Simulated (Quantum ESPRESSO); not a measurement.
The system is NiPt.

```
CELL_PARAMETERS angstrom
2.70994 0.00000 0.00000
0.00000 2.70994 0.00000
0.00000 0.00000 3.57832
ATOMIC_POSITIONS crystal
Pt 0.00000 0.00000 0.00000
Ni 0.50000 0.50000 0.50000
```

The cell comes from a database or a generator and needn't be the stable form of this composition.

Base run:

* Program: Quantum ESPRESSO 7.5
* Functional: PBEsol
* Potentials or basis: GBRV 1.5 PBEsol
* Cutoff: 612 eV
* Density cutoff: 4898 eV
* k mesh: 8 × 8 × 7
* Occupations: fermi-dirac, width 0.05 eV
* Spin: collinear spin, ferromagnetic start
* Starting moments: [0.0, 1.0] μB
* Hubbard terms: Ni d U = 1 eV, Pt d U = 1 eV

Its results: band gap on the k mesh none (metal or under the smearing width); pressure -4.7 GPa; net moment 1.17 μB per cell; site moments Pt +0.37; Ni +0.85 μB.

Task: The run is repeated on the same cell with these changes: hubbard terms from Ni d U = 1 eV, Pt d U = 1 eV to Ni d U = 6 eV, Pt d U = 6 eV. What comes out?

Result: Band gap on the k mesh none (metal or under the smearing width); pressure 13.1 GPa; net moment 1.59 μB per cell; site moments Pt +0.24; Ni +1.42 μB.

Caveats: the U is typed as a test and isn't derived for this compound.

Not every run made on this cell is shown here.

Run times: of two timed runs behind this (PBEsol+U single point; inputs of 2 atoms), the shorter needed 35 s of wall time and the longer 37 s, on 2 MPI ranks of AMD EPYC 7R43 (Zen 3). Launch command: `OMP_NUM_THREADS=1 mpirun -n 2 pw.x -nk 2 -in pw.in > pw.out`. The hosts were shared with other jobs.
